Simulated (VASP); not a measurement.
Here is a VASP 6.6.1 calculation.

Contents of INCAR:

```
PREC = Accurate ; ENCUT = 550
EDIFF = 1E-7 ; ISMEAR = 0
SIGMA = 0.1 ; LREAL = False
LASPH = True ; NELM = 60
ALGO = Normal ; ISIF = 2
LWAVE = False ; LCHARG = True
GGA = PE ; LELF = True
LVHAR = True
```

KPOINTS

```
regular mesh
0
Gamma
  8 8 6
```

File POSCAR:

```
ZrTiN2
1.0
    3.1587430000      0.0000000000      0.0000000000
    0.0000000000      3.1587430000      0.0000000000
    0.0000000000      0.0000000000      4.4596630000
Zr Ti N
1 1 2
Direct
    0.0000000000      0.0000000000      0.0000000000
    0.5000000000      0.5000000000      0.5000000000
    0.5000000000      0.5000000000      0.0000000000
    0.0000000000      0.0000000000      0.5000000000
```

Potentials or basis: VASP PAW PBE potentials, release 64 (Zr_sv_GW, Ti_sv_GW, N_GW).

The run is started by

```sh
$ cat potpaw_PBE.64/Zr_sv_GW/POTCAR potpaw_PBE.64/Ti_sv_GW/POTCAR potpaw_PBE.64/N_GW/POTCAR > POTCAR
$ mpirun -np 1 vasp_std > vasp.out
```

(1) Estimate the band gap on the k mesh.

(2) Predict the pressure.

Results:

(1) none (metal or under the smearing width).

(2) -3.6 GPa.

Cost: the PBE single point behind this (4 atoms in its input) took 49 s on one MPI rank of Intel Xeon 6975P-C (Granite Rapids). The host was shared, so the time is rough.
